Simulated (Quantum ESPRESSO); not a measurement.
# AgI (Iodargyrite) (P6_3mc) in Quantum ESPRESSO: a series of runs, part 3 of 3

Quantum ESPRESSO 7.5.

**4. Dielectric tensor, PBE, spin-orbit coupling, no magnetisation**

The input, pw.in:

```
&CONTROL
  calculation = 'scf'
  prefix = 'pwscf'
  outdir = './tmp'
  pseudo_dir = './pseudo'
  tprnfor = .true.
  tstress = .true.
  disk_io = 'low'
/
&SYSTEM
  ibrav = 0
  nat = 4
  ntyp = 2
  ecutwfc = 82
  nbnd = 72
  occupations = 'smearing'
  smearing = 'fd'
  degauss = 0.00367493
  noncolin = .true.
  lspinorb = .true.
/
&ELECTRONS
  conv_thr = 8d-10
  electron_maxstep = 120
  mixing_beta = 0.5
/
ATOMIC_SPECIES
I    126.9045 I.upf
Ag   107.8682 Ag.upf
CELL_PARAMETERS angstrom
   4.5900000000    0.0000000000    0.0000000000
  -2.2950000000    3.9750566034    0.0000000000
   0.0000000000    0.0000000000    7.5200000000
ATOMIC_POSITIONS crystal
I      0.3333333333    0.6666666667    0.5000000000
I      0.6666666667    0.3333333333    0.0000000000
Ag     0.3333333333    0.6666666667    0.1300000000
Ag     0.6666666667    0.3333333333    0.6300000000
K_POINTS automatic
4 4 2 0 0 1
```

The input, scf2.in:

```
&CONTROL
  calculation = 'scf'
  prefix = 'pwscf'
  outdir = './tmp'
  pseudo_dir = './pseudo'
  tprnfor = .true.
  tstress = .true.
  disk_io = 'low'
/
&SYSTEM
  ibrav = 0
  nat = 4
  ntyp = 2
  ecutwfc = 82
  nbnd = 72
  occupations = 'fixed'
  noncolin = .true.
  lspinorb = .true.
/
&ELECTRONS
  conv_thr = 1d-13
  electron_maxstep = 120
  mixing_beta = 0.5
  startingpot = 'file'
  startingwfc = 'file'
/
ATOMIC_SPECIES
I    126.9045 I.upf
Ag   107.8682 Ag.upf
CELL_PARAMETERS angstrom
   4.5900000000    0.0000000000    0.0000000000
  -2.2950000000    3.9750566034    0.0000000000
   0.0000000000    0.0000000000    7.5200000000
ATOMIC_POSITIONS crystal
I      0.3333333333    0.6666666667    0.5000000000
I      0.6666666667    0.3333333333    0.0000000000
Ag     0.3333333333    0.6666666667    0.1300000000
Ag     0.6666666667    0.3333333333    0.6300000000
K_POINTS automatic
4 4 2 0 0 1
```

The input, ph.in:

```
dielectric of AgI
&INPUTPH
  prefix = 'pwscf'
  outdir = './tmp'
  tr2_ph = 1d-16
  fildyn = 'dyn'
  niter_ph = 60
  alpha_mix(1) = 0.7
  epsil = .true.
  trans = .false.
  zeu = .true.
/
0.0000000000 0.0000000000 0.0000000000
```

Potentials or basis: PseudoDojo 0.4 FR PBE standard.

Started as:

```sh
> OMP_NUM_THREADS=1 pw.x -in pw.in > pw.out
> OMP_NUM_THREADS=1 pw.x -in scf2.in > scf2.out
> OMP_NUM_THREADS=1 ph.x -in ph.in > ph.out
```

pw.out:

```text
This program is part of the open-source Quantum ESPRESSO suite
     for quantum simulation of materials; please cite
[... 9 lines left out ...]
     --------------------
     sticks:   dense  smooth     PW     G-vecs:    dense   smooth      PW
     Sum        1687    1687    463                92775    92775   13309

     Using Slab Decomposition

     bravais-lattice index     =            0
     lattice parameter (alat)  =       8.6738  a.u.
     unit-cell volume          =     925.9136 (a.u.)^3
     number of atoms/cell      =            4
     number of atomic types    =            2
     number of electrons       =        52.00
     number of Kohn-Sham states=           72
     kinetic-energy cutoff     =      82.0000  Ry
     charge density cutoff     =     328.0000  Ry
     scf convergence threshold =      8.0E-10
     mixing beta               =       0.5000
     number of iterations used =            8  plain     mixing
     Exchange-correlation= PBE
                           (   1   4   3   4   0   0   0)
     Non magnetic calculation with spin-orbit

     celldm(1)=   8.673843  celldm(2)=   0.000000  celldm(3)=   0.000000
     celldm(4)=   0.000000  celldm(5)=   0.000000  celldm(6)=   0.000000

     crystal axes: (cart. coord. in units of alat)
               a(1) = (   1.000000   0.000000   0.000000 )
               a(2) = (  -0.500000   0.866025   0.000000 )
               a(3) = (   0.000000   0.000000   1.638344 )

     reciprocal axes: (cart. coord. in units 2 pi/alat)
               b(1) = (  1.000000  0.577350 -0.000000 )
[... 162 lines left out ...]
     1.5206   1.5206   1.6492   1.6492   1.7547   1.7547   1.9219   1.9219
     2.4225   2.4225   2.5147   2.5147   2.7038   2.7038   2.8578   2.8578
     2.9309   2.9309   3.0623   3.0623   3.7522   3.7522   4.0710   4.0710
     4.5759   4.5759   4.8746   4.8746   8.7091   8.7091   9.2304   9.2304
    10.6907  10.6907  10.8386  10.8386  12.1532  12.1532  12.4808  12.4808
    13.4279  13.4279  14.3205  14.3205  14.9932  14.9932  16.1583  16.1583

          k = 0.2500 0.4330 0.1526 ( 11601 PWs)   bands (ev):

   -84.9012 -84.9012 -84.9012 -84.9012 -51.9465 -51.9465 -51.9465 -51.9465
   -46.8641 -46.8640 -46.8640 -46.8639 -46.8586 -46.8586 -46.8585 -46.8585
    -6.8616  -6.8599  -6.7911  -6.7867   1.2488   1.2650   1.3015   1.3175
     1.4204   1.5369   1.6244   1.6292   1.7482   1.8103   1.8362   1.8929
     2.3652   2.3821   2.5301   2.5605   2.6510   2.6843   2.8055   2.8176
     2.9533   2.9742   3.2996   3.3187   3.5426   3.6150   3.9138   3.9752
     4.4402   4.4438   4.6920   4.7282   9.3174   9.4186   9.8573   9.9911
    10.6330  10.6619  11.1547  11.2382  11.6563  11.7844  12.1168  12.1465
    12.9241  12.9681  13.6504  13.6620  14.4743  14.5113  14.9570  15.1604

     the Fermi energy is     6.7040 ev

!    total energy              =    -671.87592951 Ry
     estimated scf accuracy    <          3.2E-10 Ry
     smearing contrib. (-TS)   =      -0.00000000 Ry
     internal energy E=F+TS    =    -671.87592951 Ry

     The total energy is F=E-TS. E is the sum of the following terms:
     one-electron contribution =    -472.33515380 Ry
     hartree contribution      =     249.70538342 Ry
     xc contribution           =    -108.67404931 Ry
     ewald contribution        =    -340.57210981 Ry

     convergence has been achieved in   9 iterations

     Forces acting on atoms (cartesian axes, Ry/au):

     atom    1 type  1   force =     0.00000000   -0.00000000    0.00282438
     atom    2 type  1   force =     0.00000000    0.00000000    0.00282438
     atom    3 type  2   force =     0.00000000    0.00000000   -0.00282438
     atom    4 type  2   force =    -0.00000000   -0.00000000   -0.00282438

     Total force =     0.005649     Total SCF correction =     0.000001

     Computing stress (Cartesian axis) and pressure

          total   stress  (Ry/bohr**3)                   (kbar)     P=       19.77
   0.00012169  -0.00000000   0.00000000           17.90       -0.00        0.00
  -0.00000000   0.00012169   0.00000000           -0.00       17.90        0.00
   0.00000000   0.00000000   0.00015972            0.00        0.00       23.50

=------------------------------------------------------------------------------=
   JOB DONE.
=------------------------------------------------------------------------------=
```

ph.out:

```text
This program is part of the open-source Quantum ESPRESSO suite
     for quantum simulation of materials; please cite
         "P. Giannozzi et al., J. Phys.:Condens. Matter 21 395502 (2009);
         "P. Giannozzi et al., J. Phys.:Condens. Matter 29 465901 (2017);
         "P. Giannozzi et al., J. Chem. Phys. 152 154105 (2020);
     in publications or presentations arising from this work. More details at

     IMPORTANT: XC functional enforced from input :
[... 205 lines left out ...]
      E*z (       -0.00000       -0.00000        1.17155 )

     INITIALIZATION:

     DIELECTRIC CONSTANT AND EFFECTIVE CHARGES:

      Additional routines

=------------------------------------------------------------------------------=
   JOB DONE.
=------------------------------------------------------------------------------=
```

Run time: 39 min. Hardware: 1 thread of Arm Neoverse V1, shared host; peak memory 0.48 GiB.

Results:

```yaml
Free_energy: -9141.3377 eV
Pressure: 2.0 GPa
Largest_force: 0.073 eV/Å
Electronic_dielectric_tensor_diagonal: 5.78, 5.78, 5.10
Born_charges_mean_of_the_diagonal: I -1.33; Ag +1.21 e
```

Forces on the atoms (eV/Å):
```
I    0.000  0.000  0.073
I    0.000  0.000  0.073
Ag   0.000  0.000 -0.073
Ag   0.000  0.000 -0.073
```

Electronic dielectric tensor:
```
5.78 0.00 0.00
0.00 5.78 0.00
0.00 0.00 5.10
```

Born effective charge tensors (e):
atom 1, I
```
-1.41  0.00  0.00
 0.00 -1.41  0.00
 0.00  0.00 -1.17
```
atom 2, I
```
-1.41  0.00  0.00
 0.00 -1.41  0.00
 0.00  0.00 -1.17
```
atom 3, Ag
```
1.23 0.00 0.00
0.00 1.23 0.00
0.00 0.00 1.17
```
atom 4, Ag
```
1.23 0.00 0.00
0.00 1.23 0.00
0.00 0.00 1.17
```

Caveat: the k mesh is coarse; the mesh is thin for the dielectric tensor, Born charges and intensities, which usually come out too large; the Born charges break their sum rule by 0.24 e, a sign of too thin a mesh.

**5. The runs side by side**

| task | level | potentials or basis | spin | cell | k mesh | cutoff (eV) | form of the LDA correlation | mesh quality | pressure (GPa) |
| --- | --- | --- | --- | --- | --- | --- | --- | --- | --- |
| phonons | PBE | JTH 2.0 PBE | off | relaxed | 6 × 6 × 4, shifted | 490 | - | not flagged | 0.0 |
| phonons and Raman activities | LDA | JTH 2.0 LDA | off | relaxed | 2 × 2 × 2, shifted | 490 | PW92 | coarse | 0.0 |
| dielectric tensor | PBE | PseudoDojo 0.4 FR PBE standard | SOC, no magnetisation | as given | 4 × 4 × 2, shifted | 1116 | - | coarse | 2.0 |

Alike in all rows: smearing fermi-dirac 0.05 eV.


Total energies depend on the potentials used, so only differences within one code and one set of settings carry meaning.
